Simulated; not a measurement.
The system is AgO.

```
CELL_PARAMETERS angstrom
0.00000 2.40800 2.40800
2.40800 0.00000 2.40800
2.40800 2.40800 0.00000
ATOMIC_POSITIONS crystal
Ag 0.00000 0.00000 0.00000
O 0.75000 0.75000 0.75000
```

- Program: an electronic-structure code
- Task: single point
- Functional: PBE
- Potentials or basis: built-in PAW
- Cutoff: 420 eV (not typed: the program's choice for these potentials)
- k mesh: 10 × 10 × 10
- Occupations: fermi-dirac, width 0.05 eV
- Spin: no spin polarisation

On this cell: pressure 18.0 GPa; largest force zero by symmetry; band gap on the k mesh none (metal or under the smearing width).

The same run follows on a disturbed copy (atoms moved at random, drawn with an rms of 0.05 Å):

```
Ag O
1.0
     0.00000    2.40800    2.40800
     2.40800    0.00000    2.40800
     2.40800    2.40800    0.00000
Ag O
1 1
Direct
  0.01559 0.98792 0.98728
  0.74826 0.74393 0.74886
```

Problem. What changes?

Solution. The energy (extrapolated to zero smearing) moves by +2.9 meV/atom; pressure 18.2 GPa; largest force 0.274 eV/Å; band gap on the k mesh none (metal or under the smearing width).

Forces in eV/Å, atoms in the order of the input:
```
Ag   0.197 -0.121 -0.147
O   -0.197  0.120  0.147
```

Stress tensor (GPa, compression positive):
```
18.13 -1.62 -1.09
-1.62 18.20  2.34
-1.09  2.34 18.17
```

Caveats: an odd number of electrons without spin polarisation forces a metal; a magnetic or distorted state may lie lower; so large a pressure means that the cell lies far from this level's equilibrium, or that cutoff or potentials fall short (some runs).

Time and hardware: of two timed runs behind this (PBE single point; inputs of 2 atoms), the shorter took 1.7 s of wall time and the longer 19 s, on one thread of Intel Xeon at 2.3 GHz. Launch command: `dft run input.yaml --threads 1 --pin off --max-ram 3584MiB --backend cpu --events-out ev --progress --plain --runs-dir out`. The hosts were shared, so the times are rough. The program was a development build.
